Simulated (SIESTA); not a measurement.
NbRh, 6 atoms in the cell. The structure is monoclinic, space group P2/m (No. 10). Conventional cell: a = 4.889 Å, b = 2.848 Å, c = 7.051 Å, α = 90.00°, β = 104.05°, γ = 90.00°. Around Rh (site symmetry m) lie 8 Nb at 2.74 to 2.88 Å and 4 Rh at 2.85 to 2.92 Å. Around Rh (site symmetry 2/m) lie 8 Nb at 2.77 to 2.83 Å and 4 Rh at 2.85 to 2.88 Å. Nb (site symmetry m) is surrounded by 8 Rh at 2.74 to 2.88 Å and 4 Nb at 2.85 to 2.97 Å. Nb (site symmetry 2/m) has 8 Rh at 2.77 to 2.83 Å and 4 Nb at 2.85 to 2.93 Å as nearest neighbours. The cell comes from a database or a generator and needn't be the stable form of this composition.

| Property | Result |
| --- | --- |
| Program | SIESTA 5.4.2 |
| Task | single point |
| Functional | PBEsol |
| Potentials or basis | PseudoDojo 0.4 standard (PBEsol files) |
| Basis | DZP (energy shift 0.003 Ry; two zetas on semicore shells) |
| Grid cutoff | 800 Ry |
| Energy shift | 0.003 Ry |
| k mesh | 6 × 9 × 4 |
| Occupations | fermi-dirac, width 0.05 eV |
| Spin | no spin polarisation |

Potentials or basis: PseudoDojo 0.4 standard (PBEsol files), DZP (energy shift 0.003 Ry; two zetas on semicore shells).

Command:

```console
$ siesta < NbRh.fdf > NbRh.out 2>&1
```

Hardware: 1 thread of AMD EPYC 9R45 96-Core Processor (Zen 5), with other jobs on the host.

Task: How long does it take, and how much memory?

Result: Wall time 2.8 min on 1 thread of AMD EPYC 9R45 96-Core Processor (Zen 5) (shared host), peak memory 0.81 GiB. Counts: scf iterations 12, k points 113, bands 138.
